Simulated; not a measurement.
Runs of the program on YN. The structure is cubic, space group F-43m (No. 216). Conventional cell: a = 5.296 Å, b = 5.296 Å, c = 5.296 Å, α = 90.00°, β = 90.00°, γ = 90.00°. Y (site symmetry -43m) has 4 N at 2.29 Å as nearest neighbours. N (site symmetry -43m) has 4 Y at 2.29 Å as nearest neighbours. The cell comes from a database or a generator and needn't be the stable form of this composition.

```csv
task,level,potentials or basis,k mesh,cutoff (eV),smearing,basis error allowed,gap on the mesh (eV),pressure (GPa)
single point,HSE06,all-electron PAW datasets made for the crystal,6 × 6 × 6,310,fermi-dirac 0.05 eV,-,3.02,-2.8
single point,PBE0,all-electron PAW datasets made for the crystal,6 × 6 × 6,310,fermi-dirac 0.05 eV,-,3.70,(b)
single point,PBE,all-electron PAW datasets made for the crystal,6 × 6 × 6,280,fermi-dirac 0.05 eV,-,(a),-1.1
single point,PBE,"all-electron LAPW, scalar-relativistic",5 × 5 × 5,274,fermi-dirac 0.03 eV,0.001 eV/atom,2.24,-1.0
```

Alike in all rows: no spin polarisation; cell as given.

Problem. Fill in the values left out.

Solution. (a) 2.04; (b) -2.7.

Caveats: an odd mesh through Γ misses points on the zone boundary, where band edges often lie (some runs).

A k mesh can miss the band edges, and the runs leave out spin-orbit coupling on Y.

The runs don't all hold the same shells in valence.

Wall times with 2 atoms in the input: PBE single point (2 runs), 4.2 to 5.5 s each; PBE0 single point, 3.3 min; HSE06 single point, 3.6 min. They ran on one thread of Arm Neoverse V1. Each time covers all that its run computed. The hosts were shared, so the times are rough. The program was a development build.
